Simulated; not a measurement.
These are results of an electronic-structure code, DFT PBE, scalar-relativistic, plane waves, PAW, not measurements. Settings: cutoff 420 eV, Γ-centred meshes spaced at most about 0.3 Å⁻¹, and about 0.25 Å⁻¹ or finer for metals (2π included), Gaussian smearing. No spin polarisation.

These are static total energies at zero pressure.

Two relaxed structures of V₂N:

A. Space group P-31m (No. 162), trigonal, a = 4.901 Å, c = 4.536 Å. Around V lie 3 N at 1.99 Å and 12 V at 2.76–2.85 Å; N on a site of symmetry -3m has 6 V at 1.99 Å; around N on a site of symmetry 32 lie 6 V at 1.99 Å.

B. Space group R-3m (No. 166), trigonal, a = 2.856 Å, c = 13.569 Å. V is surrounded by 3 N at 1.99 Å and 12 V at 2.79–2.86 Å; N has 6 V at 1.99 Å.

Task: Which would you expect to be lower, and how large is the difference?

Result: A is lower, by 146 meV/atom. A has space group P-31m (No. 162), 10.5 Å³/atom and no gap on its mesh; B has the anti-cadmium chloride type, space group R-3m (No. 166), 10.6 Å³/atom and no gap. Origin: A, reached from a Materials Project cell; B, invented. Shaken at random and relaxed again, A came back. Shaken at random and relaxed again, B falls into a cell with the anti-cadmium iodide type, space group P-3m1 (No. 164), 82 meV/atom lower, so it is a saddle point or a shallow minimum.

A magnetic state wasn't ruled out in cells without spin, among them P-31m.
